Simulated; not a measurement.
A plane-wave DFT run (scalar-relativistic PAW potentials unless the input names others): input and command.

```yaml
crystal:
  lattice:
    - [-2.792722792, 2.792722792, 2.7451548243]
    - [2.792722792, -2.792722792, 2.7451548243]
    - [2.792722792, 2.792722792, -2.7451548243]
  atoms:
    - { symbol: Rb, position: [0.0, 0.0, 0.0] }
basis:
  ecutwfc: 420
kpoints:
  mp_grid: { grid: [10, 10, 10], kspacing: 0.3 }
hamiltonian:
  xc: pbe
scf:
  occupations: { method: gaussian, width: 0.1 }
  max_iter: 100
output:
  forces: true
  eigenvalues: true
  stress: true
```

```bash
dft run input.yaml --threads 1 --pin off --max-ram 1331MiB --backend cpu --events-out ev --progress --plain --runs-dir out
```

**Question.** Will this input run?

**Answer.** The program refuses it, because of a mesh typed together with a spacing (kpoints.mp_grid.kspacing: not typed → 0.3). Without that key it is accepted.

Abridged log:
```
Error: invalid value for `kpoints.mp_grid.kspacing`: mutually exclusive with `grid` — set one or the other
```